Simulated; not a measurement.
Input, command and steps of a relaxation.

```yaml
crystal:
  lattice:
    - [5.630100162, 0.0, 0.0]
    - [-2.815050081, 4.8758097662, 0.0]
    - [0.0, 0.0, 5.2294]
  atoms:
    - { symbol: Cs, position: [0.3333333333, 0.6666666667, 0.2683] }
    - { symbol: Cs, position: [0.6666666667, 0.3333333333, 0.7317] }
    - { symbol: Pt, position: [0.0, 0.0, 0.0] }
    - { symbol: C, position: [0.0, 0.0, 0.3795] }
    - { symbol: C, position: [0.0, 0.0, 0.6205] }
basis:
  ecutwfc: 420
kpoints:
  mp_grid: { grid: [6, 6, 4] }
hamiltonian:
  xc: pbe
scf:
  occupations: { method: gaussian, width: 0.1 }
  lower_state_search: "off"
output:
  forces: true
  stress: true
  eigenvalues: true
relax:
  adjacent_minimum: "off"
  f_tol: 0.04
  max_steps: 70
  cell: { stress_tol: 0.4 }
```

```bash
dft run input.yaml --threads 1 --pin off --max-ram 2560MiB --backend cpu --events-out ev --progress --plain --runs-dir out
```

Method: DFT PBE, scalar-relativistic, plane waves, PAW.

Of 4 frames 4 are shown, positions in Å and forces in eV/Å; the SCF threshold varies from step to step. Steps run on the plane waves of an earlier cell, with a Pulay correction in the pressure. The basis is chosen afresh for the last frame, the zero of the energies, and at times for earlier ones too; energy and pressure step there, also at an unchanged geometry.

```xyz
5
Lattice="5.6301 0.0000 0.0000 -2.8150 4.8758 0.0000 0.0000 0.0000 5.2294" Properties=species:S:1:pos:R:3:forces:R:3 pbc="T T T" step=1 free_energy_over_end_meV_per_atom=5.34 pressure_GPa=1.53
Cs    0.0000    3.2505    1.4030    0.0000    0.0000    0.0243
Cs    2.8150    1.6253    3.8264    0.0000    0.0000   -0.0243
Pt    0.0000    0.0000    0.0000    0.0000    0.0000    0.0000
C     0.0000    0.0000    1.9846    0.0000    0.0000   -0.6355
C     0.0000    0.0000    3.2448    0.0000    0.0000    0.6355
5
Lattice="5.7131 0.0000 0.0000 -2.8565 4.9477 0.0000 0.0000 0.0000 5.2565" Properties=species:S:1:pos:R:3:forces:R:3 pbc="T T T" step=2 free_energy_over_end_meV_per_atom=0.89 pressure_GPa=0.23
Cs    0.0000    3.2985    1.4258    0.0000    0.0000   -0.0048
Cs    2.8565    1.6492    3.8306    0.0000    0.0000    0.0048
Pt    0.0000    0.0000    0.0000    0.0000    0.0000    0.0000
C     0.0000    0.0000    1.9935    0.0000    0.0000   -0.2118
C     0.0000    0.0000    3.2630    0.0000    0.0000    0.2118
5
Lattice="5.7367 0.0000 0.0000 -2.8683 4.9681 0.0000 0.0000 0.0000 5.2573" Properties=species:S:1:pos:R:3:forces:R:3 pbc="T T T" step=3 free_energy_over_end_meV_per_atom=0.75 pressure_GPa=0.00
Cs    0.0000    3.3121    1.4209    0.0000    0.0000    0.0003
Cs    2.8683    1.6560    3.8364    0.0000    0.0000   -0.0003
Pt    0.0000    0.0000    0.0000    0.0000    0.0000    0.0000
C     0.0000    0.0000    1.9924    0.0000    0.0000   -0.0278
C     0.0000    0.0000    3.2648    0.0000    0.0000    0.0278
5
Lattice="5.7367 0.0000 0.0000 -2.8683 4.9681 0.0000 0.0000 0.0000 5.2573" Properties=species:S:1:pos:R:3:forces:R:3 pbc="T T T" step=4 free_energy_over_end_meV_per_atom=0.00 pressure_GPa=0.03
Cs    0.0000    3.3121    1.4209    0.0000    0.0000    0.0005
Cs    2.8683    1.6560    3.8364    0.0000    0.0000   -0.0005
Pt    0.0000    0.0000    0.0000    0.0000    0.0000    0.0000
C     0.0000    0.0000    1.9924    0.0000    0.0000   -0.0256
C     0.0000    0.0000    3.2648    0.0000    0.0000    0.0256
```

Time: 20 s on 1 thread of Arm Neoverse V2, on a shared host, peak memory 0.43 GiB.

The k mesh is coarse. Spin–orbit coupling is left out, which can shift energies with elements as heavy as these.